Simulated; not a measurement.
## Choice of functional: MnNi

```
Mn Ni
1.0
     2.98000    0.00000    0.00000
     0.00000    2.98000    0.00000
     0.00000    0.00000    2.98000
Mn Ni
1 1
Cartesian
  0.0000 0.0000 0.0000
  1.4900 1.4900 1.4900
```

Atoms are numbered in the order listed.

The cell comes from COD entry 1523523, which wasn't checked; take it as a given geometry.

Other magnetic orders may lie lower; this is the state that the run reached.

One fixed cell is solved with several functionals by frozen-core PAW, scalar-relativistically. A positive pressure means that the functional wants a larger cell.

The PAW files were made with PBE; their cores are remade for each functional.

Numerical set-up: a Γ-centred 12×12×12 k mesh, Fermi–Dirac smearing of 0.05 eV, cutoff 420 eV, spin-polarised from start moments Mn1 4, Ni2 1.5 μB.

Cutoffs: PBE 420 eV, LDA 420 eV, PBEsol 420 eV, r²SCAN 500 eV.

Question: Order the settings by the pressure that they give at this fixed cell, lowest first.
A. LDA
B. PBE
C. r²SCAN
D. PBEsol

Answer: A (-21.2 GPa), D (-14.89 GPa), C (-8.16 GPa), B (-7.89 GPa).

| setting | P (GPa) | spin moment on Mn1 (μB) | lowest spin-up level at Γ above −25 eV, from the valence-band top or, without a gap, the Fermi level (eV) |
| --- | --- | --- | --- |
| PBE | -7.89 | 3.59 | -8.42 |
| LDA | -21.23 | 3.48 | -8.39 |
| PBEsol | -14.89 | 3.56 | -8.46 |
| r²SCAN | -8.16 | 3.86 | -9.00 |

Run times: 4 timed runs behind this (inputs of 2 atoms) needed 7.6 to 29 s of wall time each, on one thread (processor not recorded). The program was a development build.
